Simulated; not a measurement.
Input of a run:

The input input.yaml:

```yaml
crystal:
  lattice:
    - [4.2182336522, 0.0, 0.0]
    - [-2.1091168261, 3.6530975019, 0.0]
    - [0.0, 0.0, 6.636499]
  atoms:
    - { symbol: Lu, position: [-0.000446, -0.002916, -0.001379] }
    - { symbol: Te, position: [0.676142, 0.345223, 0.729494] }
    - { symbol: Te, position: [0.323802, 0.666631, 0.27825] }
    - { symbol: Cu, position: [-0.008394, -0.008478, 0.495431] }
hamiltonian:
  xc: pbe
  pseudopotentials: { kind: paw }
kpoints:
  mp_grid: { grid: [7, 7, 4] }
scf:
  occupations: { method: fermi_dirac, width: 0.05 }
output:
  forces: true
  stress: true
  eigenvalues: true
```

Potentials or basis: built-in PAW.

Command:

```bash
$ dft run input.yaml --threads 2 --pin off --max-ram 5120MiB --backend cpu --events-out ev --progress --plain --runs-dir out
```

**Question.** What does it give for the band gap on the k mesh?

**Answer.** 0.32 eV, indirect (least direct gap 0.92 eV).

**Question.** What does it give for the pressure?

**Answer.** -0.2 GPa.

**Question.** Estimate the largest force.

**Answer.** 0.247 eV/Å.

Stress tensor (GPa, compression positive):
```
-0.38 -0.10  0.36
-0.10 -0.17  0.38
 0.36  0.38 -0.16
```

Caveat: odd divisions of the mesh miss points on the zone boundary, where band edges often lie, so the gap on the mesh can be too wide; spin-orbit coupling is left out, which moves the levels of the heavy elements. A k mesh can miss the band edges.

The PBE single point behind this (4 atoms in its input) took 30 s (wall time) on 2 threads of Arm Neoverse V1, with a peak memory of 0.6 GiB. The host was shared with other jobs. The program was a development build.
